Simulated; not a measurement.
Input of a run:

input.yaml

```yaml
crystal:
  lattice:
    - [-1.81, 1.81, 1.81]
    - [1.81, -1.81, 1.81]
    - [1.81, 1.81, -1.81]
  atoms:
    - { symbol: Zr, position: [0.0, 0.0, 0.0] }
hamiltonian:
  xc: pbe
  pseudopotentials: { kind: paw }
kpoints:
  mp_grid: { grid: [10, 10, 10] }
  band_path:
    path:
      - [[0.0, 0.0, 0.0], [0.5, -0.5, 0.5], [0.0, 0.0, 0.5], [0.0, 0.0, 0.0], [0.25, 0.25, 0.25], [0.5, -0.5, 0.5]]
      - [[0.25, 0.25, 0.25], [0.0, 0.0, 0.5]]
    npoints: 14
scf:
  occupations: { method: fermi_dirac, width: 0.05 }
  n_extra_bands: 6
output:
  forces: true
  stress: true
  eigenvalues: true
  fatbands: false
  write_density: true
  write_potential: true
  elf: true
  volumetric_format: npy
```

Potentials or basis: built-in PAW.

Launch:

```console
$ dft run input.yaml --threads 2 --pin off --max-ram 5632MiB --backend cpu --events-out ev --progress --plain --runs-dir out
```

(1) Predict the band gap on the k mesh.

(2) What does it give for the pressure?

Results:

(1) none (metal or under the smearing width).

(2) -3.4 GPa.

Cost: the PBE band structure behind this took 0.98 s of wall time on 2 threads of Arm Neoverse V1, with a peak memory of 0.27 GiB. The host was shared with other jobs. The program was a development build.
